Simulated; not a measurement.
# Which functional gave which column?

ZrO₂ in space group Fm-3m was relaxed by PAW and its elastic moduli (Hill averages, relaxed ions; θ_D from sound speeds over directions) computed by all-electron LAPW, scalar-relativistic, once under each of LDA, PBEsol, r²SCAN.

| quantity | A | B | C |
| --- | --- | --- | --- |
| volume (Å³/atom) | 10.99 | 10.58 | 10.82 |
| cell | a = 5.089 Å | a = 5.026 Å | a = 5.064 Å |
| B | 256 GPa | 271 GPa | 254 GPa |
| G | 116 GPa | 118 GPa | 111 GPa |
| C11 | 564 GPa | 577 GPa | 550 GPa |
| C44 | 70.3 GPa | 72.9 GPa | 67.1 GPa |
| ν | 0.304 | 0.310 | 0.309 |
| θ_D | 624 K | 628 K | 609 K |

Task: Which column belongs to which functional?

Result: A is r²SCAN, B is LDA, C is PBEsol. The volumes rise from LDA over PBEsol to r²SCAN here. LDA's overbinding makes it the smallest as a rule; the order of the other two is common but has exceptions.

Settings: (A) k mesh 8×8×8, strains of ±0.005, fixed occupations, basis error target 0.5 meV/atom. (B) k mesh 8×8×8, strains of ±0.003, fixed occupations, basis error target 0.5 meV/atom. (C) k mesh 8×8×8, strains of ±0.008, fixed occupations, basis error target 1 meV/atom.

Known limits: this form is stable only when hot or under pressure; cold crystals distort or take another structure.

Wall times with 3 atoms in the input: PBEsol elastic-constant run, 1.7 min on 2 threads of Arm Neoverse V1; r2SCAN elastic-constant run, 2.5 min on 2 threads of Arm Neoverse V1; LDA elastic-constant run, 2.7 min on 2 threads of Arm Neoverse N1. The times give a sense of scale, and aren't a controlled comparison. The hosts were shared, and the program was a development build.
